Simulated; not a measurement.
## NiH2O2 under changes of volume

One of the cells (7.800 Å³/atom); the others are scaled copies at fixed shape and fractional positions:

```xyz
5
Lattice="3.1268 0.0000 0.0000 -1.5634 2.7079 0.0000 0.0000 0.0000 4.6060" Properties=species:S:1:pos:R:3 pbc="T T T"
Ni    0.0000    0.0000    0.0000
O     1.5634    0.9026    3.6143
O     0.0000    1.8053    0.9917
H     1.5634    0.9026    2.5163
H     0.0000    1.8053    2.0897
```

| Item | Value |
| --- | --- |
| Program | unnamed code |
| Functional | PBEsol |
| Potentials or basis | built-in PAW |
| Cutoff | 420 eV (not typed: the program's choice for these potentials) |
| k mesh | 10 × 10 × 6 |
| Occupations | fermi-dirac, width 0.05 eV |
| Spin | collinear spin, ferromagnetic start |
| Starting moments | [1.0, 0.0, 0.0, 0.0, 0.0] μB |

```csv
volume (Å³/atom),energy over the lowest point (meV/atom),pressure (GPa),gap on the mesh (eV),largest force (eV/Å)
7.332,0.00,-4.5,0.70,3.434
7.488,5.94,-7.7,0.72,3.415
7.644,14.80,-10.5,0.73,3.400
7.800,26.27,-13.0,0.75,3.393
7.956,40.08,-15.3,0.76,3.526
8.112,55.94,-17.3,0.78,3.650
8.268,?,?,?,?
```

Task: What does the run at 8.268 Å³/atom give?

Result: Energy over the lowest point 73.64 meV/atom; pressure -19.1 GPa; gap on the mesh 0.79 eV; largest force 3.766 eV/Å.

Worked out: A Birch-Murnaghan fit of order 3 (a polynomial in V^(-2/3)) to the other rows has its minimum at 7.14 Å³/atom, just outside them, with B0 = V·E''(V) = 178 GPa and B' = 4.3 at fixed shape and positions, which overstates the stiffness. It gives 73.65 meV/atom at 8.268 Å³/atom, against the run's 73.64, and -dE/dV = -19.1 GPa, against -19.1. A straight line through the other rows of the gap, of slope 0.763 eV per unit of ln V, extrapolates to 0.79 eV, against the run's 0.79.

Energies are extrapolated to zero smearing.

Caveats: a cell with one magnetic atom can't hold antiferromagnetic order, which such compounds often take; the PAW data sets come from PBE, with cores solved anew for the run's functional, which leaves a small shift of forces and pressure; forces of over 1 eV/Å show positions far from the minimum, so gaps and moduli don't describe the material at rest.

A mesh can miss the band edges.

Time and hardware: 7 timed runs behind this (PBEsol single point; inputs of 5 atoms) took 9.8 to 12 s of wall time each (median 10 s), on one thread of Intel Xeon at 2.3 GHz. Launch command: `dft run input.yaml --threads 1 --pin off --max-ram 3584MiB --backend cpu --events-out ev --progress --plain --runs-dir out`. The hosts were shared with other jobs. The program was a development build.
